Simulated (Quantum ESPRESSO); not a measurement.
**AgAu under changes of volume**

One of the cells (17.408 Å³/atom); the others are scaled copies at fixed shape and fractional positions:

```
Au Ag
1.0
     1.45759    0.84154    4.73064
    -1.45759    0.84154    4.73064
     0.00000   -1.68308    4.73064
Au Ag
1 1
Direct
  0.50000 0.50000 0.50000
  0.00000 0.00000 0.00000
```

The cell comes from a database or a generator and needn't be the stable form of this composition.

- Program: Quantum ESPRESSO 7.5
- Functional: PBEsol
- Potentials or basis: GBRV 1.5 PBEsol
- Cutoff: 762 eV
- Density cutoff: 6095 eV
- k mesh: 11 × 11 × 11
- Occupations: fermi-dirac, width 0.05 eV
- Spin: no spin polarisation

| volume (Å³/atom) | energy over the lowest point (meV/atom) | pressure (GPa) |
| --- | --- | --- |
| 16.364 | 5.04 | 3.7 |
| 16.712 | 0.00 | 0.4 |
| 17.060 | 1.82 | -2.5 |
| 17.408 | 9.58 | -5.1 |
| 17.756 | 22.49 | -7.3 |
| 18.104 | 39.86 | -9.2 |
| 18.453 | ? | ? |

Question: What does the run at 18.453 Å³/atom give?

Answer: Energy over the lowest point 61.08 meV/atom; pressure -10.8 GPa.

Worked out: A Birch-Murnaghan fit of order 3 (a polynomial in V^(-2/3)) to the other rows has its minimum at 16.79 Å³/atom with B0 = V·E''(V) = 147 GPa and B' = 5.8 at fixed shape and positions, which overstates the stiffness. It gives 61.14 meV/atom at 18.453 Å³/atom, against the run's 61.08, and -dE/dV = -10.6 GPa, against -10.8.

Energies are extrapolated to zero smearing.

Timing: 7 timed runs behind this (PBEsol single point; inputs of 2 atoms) took 80 to 93 s of wall time each (median 88 s), on 2 MPI ranks of Arm Neoverse V2. Launch command: `OMP_NUM_THREADS=1 mpirun -n 2 pw.x -nk 2 -in pw.in > pw.out`. The hosts were shared, so the times are rough.
